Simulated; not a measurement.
# O (R-3m): a series of runs, part 2 of 2

## Step 5: Relaxation of cell and atoms, PBEsol, target pressure 20 GPa, at which the enthalpy is minimised

Contents of input.yaml:

```yaml
crystal:
  lattice:
    - [1.6749479049, 0.9670316238, 3.7319995215]
    - [-1.6749479049, 0.9670316238, 3.7319995215]
    - [0.0, -1.9340632475, 3.7319995215]
  atoms:
    - { symbol: O, position: [0.05461472, 0.05461472, 0.05461472] }
    - { symbol: O, position: [0.94538528, 0.94538528, 0.94538528] }
hamiltonian:
  xc: pbesol
  pseudopotentials: { kind: paw }
kpoints:
  mp_grid: { grid: [9, 9, 9] }
scf:
  occupations: { method: fermi_dirac, width: 0.05 }
output:
  forces: true
  stress: true
  eigenvalues: true
relax:
  f_tol: 0.01
  max_steps: 40
  cell: { stress_tol: 0.05, p_target: 20.0 }
```

The run is started by

```
$ dft run input.yaml --threads 2 --pin off --max-ram 5632MiB --backend cpu --events-out ev --progress --plain --runs-dir out
```

Run time: 12 s. Hardware: 2 threads of Arm Neoverse V2, shared host; peak memory 0.31 GiB.

The run converged. Its results:

| Property | Result |
| --- | --- |
| Free energy | -1116.3498 eV |
| Relaxed volume | 7.78 Å³/atom |
| Relaxed cell | a = 3.642 Å, b = 3.642 Å, c = 3.642 Å, α = 36.86°, β = 36.86°, γ = 36.86° |
| Space group after relaxing (to 0.05 Å) | R-3m (No. 166) |
| Energy change on relaxing (the enthalpy is what falls) | -239.4 meV/atom |
| Ionic steps | 17 |
| Pressure after relaxing | 20.0 GPa |
| Band gap on the k mesh | none (metal or under the smearing width) |

The path:
```tsv
step	energy change (eV)	largest force (eV/Å)	volume (Å³)
1	0.0000	0.9348	36.27
2	-0.1190	0.1067	31.53
3	-0.2316	0.3167	27.41
4	-0.3490	0.0220	23.89
5	-0.4493	1.2203	20.87
6	-0.5970	0.9841	18.88
7	-0.6221	0.4681	16.94
8	-0.5393	0.1782	15.94
9	-0.5168	0.0278	15.72
10	-0.5173	0.0054	15.73
11	-0.5173	0.0000	15.73
12	-0.4985	0.0362	15.73
13	-0.4805	0.0020	15.57
14	-0.4822	0.0002	15.58
15	-0.4806	0.0005	15.58
16	-0.4789	0.0001	15.56
17	-0.4787	0.0000	15.56
```

Final structure:
```
O
1.0
     1.15123    0.66466    3.39027
    -1.15123    0.66466    3.39027
     0.00000   -1.32932    3.39027
O
2
Cartesian
  0.0000 0.0000 0.5987
  0.0000 0.0000 9.5721
```

Levels at points of the mesh, in eV from the Fermi level:
```tsv
k point	band 2	band 3	band 4	band 5	band 6	band 7	band 8	band 9	band 10
(0.00, 0.00, 0.00)	-15.31	-10.79	-4.66	-4.66	1.84	1.84	11.25	13.24	15.42
```

Caveat: the volume moved by over 15 %; spin is off for a triplet molecule; the plane-wave basis is chosen anew once the cell has moved, so the energies of steps on either side of that aren't comparable; the pressure holds a Pulay correction of +1.9 GPa for the finite cutoff; the PAW data sets come from PBE, with cores solved anew for the run's functional, which leaves a small shift of forces and pressure.

## Step 6: Relaxation of cell and atoms, PBEsol, target pressure 30 GPa, at which the enthalpy is minimised

Changes to input.yaml since step 5:

```diff
@@ -19,2 +19,6 @@
   eigenvalues: true
+  write_density: true
+  write_potential: true
+  elf: true
+  volumetric_format: npy
 relax:
@@ -22,2 +26,2 @@
   max_steps: 40
-  cell: { stress_tol: 0.05, p_target: 20.0 }
+  cell: { stress_tol: 0.05, p_target: 30.0 }
```

Potentials or basis: built-in PAW.

The run is started by

```
$ dft run input.yaml --threads 2 --pin off --max-ram 5632MiB --backend cpu --events-out ev --progress --plain --runs-dir out
```

It took 12 s on 2 threads of Arm Neoverse V2, shared host; peak memory 0.32 GiB.

The run converged. Its results:

```
Free energy                                            : -1116.2028 eV
Relaxed volume                                         : 7.31 Å³/atom
Relaxed cell                                           : a = 3.549 Å, b = 3.549 Å, c = 3.549 Å, α = 37.16°, β = 37.16°, γ = 37.16°
Space group after relaxing (to 0.05 Å)                 : R-3m (No. 166)
Energy change on relaxing (the enthalpy is what falls) : -165.9 meV/atom
Ionic steps                                            : 17
Pressure after relaxing                                : 30.0 GPa
Band gap on the k mesh                                 : none (metal or under the smearing width)
```

Step by step:
| step | energy change (eV) | largest force (eV/Å) | volume (Å³) |
| --- | --- | --- | --- |
| 1 | 0.0000 | 0.9348 | 36.27 |
| 2 | -0.1191 | 0.0318 | 31.46 |
| 3 | -0.2294 | 0.4979 | 27.23 |
| 4 | -0.3399 | 0.3673 | 23.58 |
| 5 | -0.4340 | 0.2193 | 20.47 |
| 6 | -0.4894 | 0.0071 | 17.85 |
| 7 | -0.4592 | 0.1681 | 15.68 |
| 8 | -0.3473 | 0.0428 | 14.59 |
| 9 | -0.3790 | 0.0683 | 14.77 |
| 10 | -0.3743 | 0.0155 | 14.74 |
| 11 | -0.3737 | 0.0007 | 14.74 |
| 12 | -0.3543 | 0.0404 | 14.74 |
| 13 | -0.3339 | 0.0001 | 14.62 |
| 14 | -0.3355 | 0.0001 | 14.63 |
| 15 | -0.3338 | 0.0003 | 14.63 |
| 16 | -0.3319 | 0.0000 | 14.61 |
| 17 | -0.3318 | 0.0001 | 14.61 |

Final structure:
```cif
data_structure
_symmetry_space_group_name_H-M 'P 1'
_symmetry_Int_Tables_number 1
_cell_length_a 3.5488
_cell_length_b 3.5488
_cell_length_c 3.5488
_cell_angle_alpha 37.157
_cell_angle_beta 37.157
_cell_angle_gamma 37.157
_cell_volume 14.61
loop_
_atom_site_label
_atom_site_type_symbol
_atom_site_fract_x
_atom_site_fract_y
_atom_site_fract_z
_atom_site_occupancy
O1 O 0.06030 0.06030 0.06030 1
O2 O 0.93970 0.93970 0.93970 1
```

Levels at points of the mesh, in eV from the Fermi level:
| k point | band 4 | band 5 | band 6 | band 7 | band 8 | band 9 |
| --- | --- | --- | --- | --- | --- | --- |
| (0.00, 0.00, 0.00) | -4.51 | -4.51 | 1.97 | 1.97 | 11.40 | 13.83 |

Caveat: the volume moved by over 15 %; spin is off for a triplet molecule; the plane-wave basis is chosen anew once the cell has moved, so the energies of steps on either side of that aren't comparable; the pressure holds a Pulay correction of +2.0 GPa for the finite cutoff; the PAW data sets come from PBE, with cores solved anew for the run's functional, which leaves a small shift of forces and pressure.

## Step 7: Overview

| cell | target pressure (GPa) | gap on the mesh (eV) | pressure (GPa) |
| --- | --- | --- | --- |
| relaxed to 2 GPa | 2 | none | 2.0 |
| relaxed to 5 GPa | 5 | none | 5.0 |
| relaxed to 10 GPa | 10 | none | 10.0 |
| relaxed to 20 GPa | 20 | none | 20.0 |
| relaxed to 30 GPa | 30 | none | 30.0 |

Alike in all rows: task relaxation of cell and atoms; level PBEsol; potentials or basis built-in PAW; no spin polarisation; k mesh 9 × 9 × 9; cutoff (eV) 420; smearing fermi-dirac 0.05 eV.

Caveats: the volume moved by over 15 %; spin is off for a triplet molecule; the plane-wave basis is chosen anew once the cell has moved, so the energies of steps on either side of that aren't comparable; the PAW data sets come from PBE, with cores solved anew for the run's functional, which leaves a small shift of forces and pressure.

Absolute energies hang on the potentials; compare differences alone.
